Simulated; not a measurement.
Crystal: AlAs.

```
As Al
1.0
     0.00000    2.83040    2.83040
     2.83040    0.00000    2.83040
     2.83040    2.83040    0.00000
As Al
1 1
Direct
  0.75000 0.75000 0.75000
  0.00000 0.00000 0.00000
```

* Program: an electronic-structure code
* Task: relaxation of cell and atoms
* Functional: RPBE
* Potentials or basis: all-electron LAPW, scalar-relativistic
* Basis error allowed: 0.001 eV/atom
* k mesh: 8 × 8 × 8
* Occupations: fermi-dirac, width 0.05 eV
* Spin: no spin polarisation

At the start: volume 22.67 Å³/atom.

**Question.** Where does the relaxation end?

**Answer.** Over 5 steps the energy falls by 16.8 meV/atom and the volume is 24.03 Å³/atom (+6.0 %); space group F-43m (No. 216, to 0.05 Å).

The path:
```
step  energy change (eV)  largest force (eV/Å)  volume (Å³)
   1              0.0000                0.0000        45.35
   2             -0.0328                0.0000        47.64
   3             -0.0336                0.0000        48.02
   4             -0.0336                0.0000        48.06
   5             -0.0336                0.0000        48.06
```

Final structure:
```yaml
crystal:
  lattice:
    - [0.00000, 2.88574, 2.88574]
    - [2.88574, 0.00000, 2.88574]
    - [2.88574, 2.88574, 0.00000]
  atoms:
    - { symbol: As, position: [0.75000, 0.75000, 0.75000] }
    - { symbol: Al, position: [0.00000, 0.00000, 0.00000] }
```

Time and hardware: the RPBE cell relaxation behind this (2 atoms in its input) took 19 s of wall time on one thread of Intel Xeon Platinum 8488C (Sapphire Rapids), with a peak memory of 0.33 GiB. Command: `dft run input.yaml --threads 1 --pin off --max-ram 3072MiB --backend cpu --events-out ev --progress --plain --runs-dir out`. The host was shared, and the program was a development build.
